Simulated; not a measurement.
**BaTiO₃ (R3m), ideal shear of a crystal plane**

Level of theory: DFT r2SCAN, scalar-relativistic, plane waves, PAW. Cutoff 500 eV, Γ-centred 6×6×2 k-points, Gaussian smearing of 0.05 eV. No spin polarisation. Energies are free energies at this smearing, counted from the undisturbed cell; pressure is positive in compression.

The undisturbed cell (relaxed at this level; it needn't be the usual structure):

```
CELL_PARAMETERS angstrom
2.84005 -1.63971 -2.33143
0.00000 3.27941 -2.33143
8.52016 4.91912 6.99430
ATOMIC_POSITIONS crystal
Ba 0.99721 0.99721 0.75153
Ba 0.99721 0.99721 0.08486
Ba 0.99721 0.99721 0.41820
Ti 0.48375 0.48375 0.92268
Ti 0.48375 0.48375 0.25602
Ti 0.48375 0.48375 0.58935
O 0.51025 0.01984 0.91385
O 0.51025 0.01984 0.24718
O 0.51025 0.01984 0.58052
O 0.01984 0.51025 0.91385
O 0.01984 0.51025 0.24718
O 0.01984 0.51025 0.58052
O 0.51025 0.51025 0.07732
O 0.51025 0.51025 0.41065
O 0.51025 0.51025 0.74399
```

The cut lies on the cell's a–b face, a (1 0 1) plane (indices in the standard cell, whose axes needn't be the Cartesian ones shown) of area 16.19 Å², between layers 1.87 Å apart. Vector c is tilted by f times 1·a + 1·b (length 5.701 Å) with the atoms' Cartesian places fixed: one unrelaxed fault a cell. The traction is dγ/du, the slope of γ against the slip u in Å.

| f | γ (mJ/m²) | traction (GPa) |
| --- | --- | --- |
| 0.0000 | 0 | 0.0 |
| 0.0833 | 708 | 29.8 |
| 0.1667 | 2687 | 50.3 |
| 0.2500 | 5204 | 54.4 |
| 0.3333 | 7871 | 57.6 |
| 0.4167 | 10385 | 42.3 |
| 0.5000 | 11338 | -6.1 |
| 0.5833 | 9796 | -53.0 |
| 0.6667 | 7067 | -55.8 |
| 0.7500 | 4657 | -47.4 |
| 0.8333 | 2436 | -45.0 |
| 0.9167 | 658 | -27.1 |

Q: Read off the first barrier and the stress needed to climb it, and compare with Frenkel's sinusoid.

A: The traction changes sign between f = 0.417 and 0.500, so by linear interpolation the first maximum lies at f = 0.489, a slip of 2.79 Å, with γ ≈ 11352 mJ/m², which stands in for the unstable fault energy γ_us, and the steepest sampled slope before it is 57.6 GPa. A sinusoid γ = γ_us sin²(πu/λ) with its maximum there has λ = 5.58 Å and a largest slope πγ_us/λ = 63.9 GPa (1 mJ/m² per Å = 0.01 GPa).

Q: Is there a metastable fault on this line?

A: Apart from points where γ returns to about zero, no local minimum shows among the samples, so at this sampling the line offers no fault for a dislocation to split on; a fault can still lie off the line.

The cut is rigid; relaxing the faces lowers these energies and usually the stresses.

Cost: 12 runs of about 8.6 core-minutes in all, on Intel Xeon 6975P-C (Granite Rapids) (shared hosts).